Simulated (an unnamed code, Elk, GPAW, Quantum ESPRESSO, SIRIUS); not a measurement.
**Cost and result for the equilibrium volume of Cu**

**What was measured.** The equilibrium volume of Cu (Copper) (Fm-3m) is reported as 11.81 Å³/atom at 298 K (pmc:10490242, doi:10.3390/nano13172448). The runs below try to reproduce it.

```cif
data_structure
_symmetry_space_group_name_H-M 'Fm-3m'
_symmetry_Int_Tables_number 225
_cell_length_a 3.6150
_cell_length_b 3.6150
_cell_length_c 3.6150
_cell_angle_alpha 90.000
_cell_angle_beta 90.000
_cell_angle_gamma 90.000
_cell_volume 47.24
loop_
_atom_site_label
_atom_site_type_symbol
_atom_site_symmetry_multiplicity
_atom_site_Wyckoff_symbol
_atom_site_fract_x
_atom_site_fract_y
_atom_site_fract_z
_atom_site_occupancy
Cu1 Cu 4 a 0.00000 0.00000 0.00000 1
```

```csv
rung,level,program and potentials,cutoff (eV),k mesh,smearing,task,core time,chip,equilibrium volume (Å³/atom),miss,notes
GGA + dispersion,revPBE+D4,"unnamed code, all-electron LAPW, scalar-relativistic",-,13 × 13 × 13,fermi-dirac 0.05,relaxation of cell and atoms,18 s,Arm Neoverse V2,11.22,-5.0 %,-
GGA + dispersion,RPBE+D3(zero damping),"GPAW, the program's PAW data sets (release 1.2.1) made for this functional",600,13 × 13 × 13,fermi-dirac 0.05,equation of state,-,AMD EPYC 9B45 Zen 5,11.54,-2.3 %,-
GGA + dispersion,revPBE+D3(zero damping),"GPAW, the program's PAW data sets (release 1.2.1) made for this functional",600,13 × 13 × 13,fermi-dirac 0.05,equation of state,-,AMD EPYC 9R45 Zen 5,11.16,-5.5 %,-
GGA + dispersion,PBE+D4,"GPAW, GPAW PAW data sets (gpaw-data 1.2.1)",600,13 × 13 × 13,fermi-dirac 0.05,equation of state,-,AMD EPYC 9R45 Zen 5,11.52,-2.5 %,-
GGA,revPBE,"GPAW, the program's PAW data sets (release 1.2.1) made for this functional",600,13 × 13 × 13,fermi-dirac 0.05,equation of state,-,Intel Xeon Platinum 8488C Sapphire Rapids,12.42,+5.2 %,-
GGA,AM05,"GPAW, PAW data sets generated for this functional",600,13 × 13 × 13,fermi-dirac 0.05,equation of state,-,INTEL XEON PLATINUM 8581C Emerald Rapids,11.43,-3.2 %,-
GGA,PBEsol,"GPAW, PAW data sets generated for this functional",600,13 × 13 × 13,fermi-dirac 0.05,equation of state,-,Intel Xeon Platinum 8375C Ice Lake,11.46,-3.0 %,"far from this level's other runs, cause not traced"
GGA + dispersion,RPBE+D4,"GPAW, the program's PAW data sets (release 1.2.1) made for this functional",600,13 × 13 × 13,fermi-dirac 0.05,equation of state,-,Arm Neoverse V1,11.36,-3.8 %,-
GGA,PBE,"Quantum ESPRESSO, GBRV 1.5 PBE",612,13 × 13 × 13,fermi-dirac 0.05,equation of state,-,Intel Xeon Skylake/Cascade Lake,11.97,+1.4 %,-
GGA + dispersion,PBE+D3(BJ),"SIRIUS, all-electron FP-LAPW, apw+lo standard",-,13 × 13 × 13,fermi-dirac 0.05,equation of state,-,Arm Neoverse V2,11.29,-4.4 %,-
GGA + dispersion,PBE+D3(zero damping),"SIRIUS, all-electron FP-LAPW, apw+lo standard",-,13 × 13 × 13,fermi-dirac 0.05,equation of state,-,Arm Neoverse V2,11.29,-4.4 %,-
GGA,PBE,"SIRIUS, all-electron FP-LAPW, apw+lo standard",-,13 × 13 × 13,fermi-dirac 0.05,equation of state,-,Arm Neoverse V2,11.92,+0.9 %,-
GGA + dispersion,PBE+D4,"SIRIUS, all-electron FP-LAPW, apw+lo standard",-,13 × 13 × 13,fermi-dirac 0.05,equation of state,-,Arm Neoverse V2,11.38,-3.6 %,-
GGA,PBEsol,"SIRIUS, PseudoDojo 0.4.1 PBEsol standard (scalar relativistic)",1254,13 × 13 × 13,fermi-dirac 0.05,equation of state,-,AMD EPYC 7R43 Zen 3,11.29,-4.4 %,-
GGA,PBEsol,"Elk, all-electron APW+lo, large basis",-,13 × 13 × 13,fermi-dirac 0.05,equation of state,-,AMD EPYC 7R43 Zen 3,11.30,-4.3 %,-
```

Times are single runs on shared hosts, so they are rough; meshes, cutoffs and the tasks' sizes weigh on the time. All rows: no spin polarisation. Smearing widths are in eV. For a metal such meshes aren't converged. Meshes are those of the run's cell of 1 atom unless a note names another. Relaxations start from the cell shown or near it and stop with a little pressure left. Misses use the values as printed. Runs on faulty files, with rough fits or with known faults for this quantity aren't shown. No row holds spin-orbit coupling.

By rung: GGA + dispersion 11.16 to 11.54; GGA 11.29 to 12.42 (Å³/atom). Measured: 11.81 Å³/atom at 298 K (pmc:10490242, doi:10.3390/nano13172448). Closest is PBE with SIRIUS, all-electron FP-LAPW, apw+lo standard (+0.9 %). The runs are for a static lattice, while measurements hold temperature and zero-point motion.

Adding pairwise dispersion contracts copper too far: in the all-electron SIRIUS runs, PBE goes from 11.92 to 11.29 Å³/atom with either D3 damping and to 11.38 with D4, and every dispersion-corrected row falls below experiment. Cohesion here comes mainly from delocalised 4s–4p electrons with a contribution from the nearly full 3d shell, which a semilocal functional already largely describes. The added attraction between atoms is probably too strong because it misses much of the screening by the conduction electrons.

Among the uncorrected functionals, the order follows the gradient dependence of exchange. revPBE favours inhomogeneous density more strongly than PBE and expands the lattice, while PBEsol, with its weaker gradient enhancement, contracts it. Lattice vibrations would enlarge the computed volumes, so PBE's close agreement partly reflects cancellation of errors, and the underestimates would shrink. The two PBE+D4 results differ by more than D3 and D4 do within SIRIUS, so the data don't support a general ranking of the dispersion schemes.

Quantum ESPRESSO was version 7.5.
